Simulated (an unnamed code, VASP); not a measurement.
**SiRu in VASP and in the unnamed code**

INCAR

```
  ALGO = Fast
  EDIFF = 1E-7
  EDIFFG = -0.01
  ENCUT = 600
  GGA = PE
  GGA_COMPAT = False
  IBRION = 2
  ISIF = 3
  ISMEAR = -1
  LASPH = True
  LCHARG = False
  LMAXMIX = 4
  LNONCOLLINEAR = True
  LORBIT = 11
  LREAL = False
  LSORBIT = True
  LWAVE = False
  MAGMOM = 0 0 0 0 0 0
  NELM = 60
  NSW = 60
  PREC = Accurate
  SIGMA = 0.05
```

KPOINTS

```
k-points
0
Gamma
  7 7 7
```

File POSCAR:

```
SiRu
1.0
    2.9161240700      0.0000000000      0.0000000000
    0.0000000000      2.9161240700      0.0000000000
    0.0000000000      0.0000000000      2.9161240700
Ru Si
1 1
Direct
    0.0000000000      0.0000000000      0.0000000000
    0.5000000000      0.5000000000      0.5000000000
```

input.yaml

```yaml
crystal:
  lattice:
    - [2.91612407, 0.0, 0.0]
    - [0.0, 2.91612407, 0.0]
    - [0.0, 0.0, 2.91612407]
  atoms:
    - { symbol: Ru, position: [0.0, 0.0, 0.0] }
    - { symbol: Si, position: [0.5, 0.5, 0.5] }
hamiltonian:
  xc: pbe
  pseudopotentials: { kind: paw_fr }
magnetization:
  noncollinear: true
  spin_orbit: true
kpoints:
  mp_grid: { grid: [7, 7, 7] }
scf:
  occupations: { method: fermi_dirac, width: 0.05 }
output:
  forces: true
  stress: true
  eigenvalues: true
relax:
  f_tol: 0.01
  max_steps: 40
  cell: { stress_tol: 0.05 }
```

The cell comes from a database or a generator and needn't be the stable form of this composition.

Alike in both runs: task relaxation of cell and atoms; functional PBE; k mesh 7 × 7 × 7; occupations fermi-dirac, width 0.05 eV; spin-orbit coupling, no magnetisation.

|  | VASP | unnamed code |
| --- | --- | --- |
| version | VASP 6.6.1 | unnamed code |
| potentials or method | VASP PAW PBE potentials, release 64 (Ru_pv, Si) | unnamed-code PAW |
| plane-wave cutoff (eV) | 600 | 420 |
| valence electrons in the cell | 18 | 20 |

VASP gave:

- gap on the k mesh at the Fermi level, each at its own relaxed structure (eV): none
- relaxed volume (Å³/atom): 12.72
- relaxed cell length with the largest relative difference (Å): 2.941
- energy change over the relaxation (meV/atom): -7

**Question.** Which values does the unnamed code return?

**Answer.** gap on the k mesh at the Fermi level, each at its own relaxed structure (eV): none; relaxed volume (Å³/atom): 12.72; relaxed cell length with the largest relative difference (Å): 2.941; energy change over the relaxation (meV/atom): -6.

A gap of «none» marks a metal or a gap that the smearing closes. The two sets of potentials don't hold the same shells in valence.

Caveats: the plane-wave basis is chosen anew once the cell has moved, so the energies of steps on either side of that aren't comparable (unnamed code).

Cost of the runs:

|  | VASP | unnamed code |
| --- | --- | --- |
| wall time | not given | 5.8 s |
| run on | 1 core | 2 threads |
| processor | Intel Xeon 6975P-C (Granite Rapids) | Arm Neoverse V1 |
| launch command | `mpirun -np 1 vasp_ncl > vasp.out` | `dft run input.yaml --threads 2 --pin off --max-ram 5632MiB --backend cpu --events-out ev --progress --plain --runs-dir out` |

Each run was timed once on a shared host, so it is rough. The unnamed code's time covers its whole relaxation, of 4 steps. The unnamed code was a development build. These times show the scale of the cost.
